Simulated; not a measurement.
PbIF: all-electron results

```xyz
6
Lattice="4.2374 0.0000 0.0000 0.0000 4.2374 0.0000 0.0000 0.0000 8.8000" Properties=species:S:1:pos:R:3 pbc="T T T"
Pb    2.1187    0.0000    1.4425
Pb    0.0000    2.1187    7.3575
I     2.1187    0.0000    5.8341
I     0.0000    2.1187    2.9659
F     0.0000    0.0000    0.0000
F     2.1187    2.1187    0.0000
```

Atom numbers follow the list: Pb1, Pb2, I3, I4, F5, F6.

Structure: COD 2200401, as refined from experiment and not relaxed.

Spin–orbit coupling is left out, though it moves levels of the heavy atoms by tenths of an eV or more.

Methods: DFT, PBE, all-electron LAPW, scalar-relativistic; DFT, PBE, PAW with the program's default frozen-core files, scalar-relativistic; DFT, PBE, all-electron PAW with datasets made for the crystal, scalar-relativistic.

For LAPW: a Γ-centred 5×5×3 k mesh, Fermi–Dirac smearing of 0.02 eV, basis error target 0.5 meV/atom, no spin polarisation. PAW takes a cutoff of 420 eV at this cell. The crystal-made all-electron datasets (AE datasets) take a cutoff of 240 eV at this cell. The runs share mesh, smearing and spin set-up. Values come from LAPW unless marked.

No spin–orbit coupling: at heavy atoms the gradients can be off by tens of per cent for that reason.

| Item | Value |
| --- | --- |
| Pressure at this cell | 1.85 GPa |
| Band gap | 1.77 eV, direct at Z (0, 0, 0.5) |
| Stress xx, yy, zz (compression positive) | 1.71, 1.71, 2.15 GPa |
| Largest force | 0.085 eV/Å on Pb1 |
| Löwdin charges (with 0.14 e of the cell spilling out of the atomic basis, so their sizes and signs hang on that basis) | Pb1 0.77, I3 -0.18, F5 -0.51 e |
| Bader charges (from the PAW run) | Pb1 +1.31, I3 -0.52, F5 -0.78 e |
| Field gradients Vzz (crystal-made datasets) | Pb1 12.07 (η = 0.00), I3 -10.91 (η = 0.00), F5 -0.34 (η = 0.00) in 10²¹ V/m² |
| Volume per atom | 26.33 Å³ |

Time and hardware: 3 timed runs behind this (inputs of 6 atoms) needed 42 s to 3.1 min of wall time each, on 2 threads (processor not recorded). The program was a development build.
